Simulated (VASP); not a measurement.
**GdSe under changes of volume**

One of the cells (24.505 Å³/atom); the others are scaled copies at fixed shape and fractional positions:

```xyz
2
Lattice="0.0000 2.9046 2.9046 2.9046 0.0000 2.9046 2.9046 2.9046 0.0000" Properties=species:S:1:pos:R:3 pbc="T T T"
Gd    0.0000    0.0000    0.0000
Se    2.9046    2.9046    2.9046
```

```yaml
Program: VASP 6.6.1
Functional: PBE
Potentials_or_basis: VASP PAW PBE potentials, release 64 (Gd, Se)
Cutoff: 520 eV
k_mesh: 8 × 8 × 8
Occupations: fermi-dirac, width 0.05 eV
Spin: collinear spin, ferromagnetic start
Starting_moments: "[7.0, 0.0] μB"
```

```csv
volume (Å³/atom),energy over the lowest point (meV/atom),pressure (GPa)
22.583,65.01,9.2
23.064,?,?
23.544,22.71,5.1
24.505,2.90,1.7
24.986,0.00,0.3
25.466,1.17,-1.0
```

Question: What does the run at 23.064 Å³/atom give?

Answer: Energy over the lowest point 40.75 meV/atom; pressure 7.0 GPa.

Worked out: A Birch-Murnaghan fit of order 3 (a polynomial in V^(-2/3)) to the other rows has its minimum at 25.08 Å³/atom with B0 = V·E''(V) = 69 GPa and B' = 4.6. It gives 40.71 meV/atom at 23.064 Å³/atom, against the run's 40.75, and -dE/dV = 7.0 GPa, against 7.0.

Energies are extrapolated to zero smearing.

Caveats: a cell with one magnetic atom can't hold antiferromagnetic order, which such compounds often take; without U or exact exchange the f levels are misplaced, which can shift volumes.

Run times: 6 timed runs behind this (PBE equation of state; inputs of 2 atoms) took 53 s to 1.7 min of wall time each (median 61 s), on one MPI rank of Intel Xeon 6975P-C (Granite Rapids). Launch command: `mpirun -np 1 vasp_std > vasp.out`. The hosts were shared, so the times are rough.
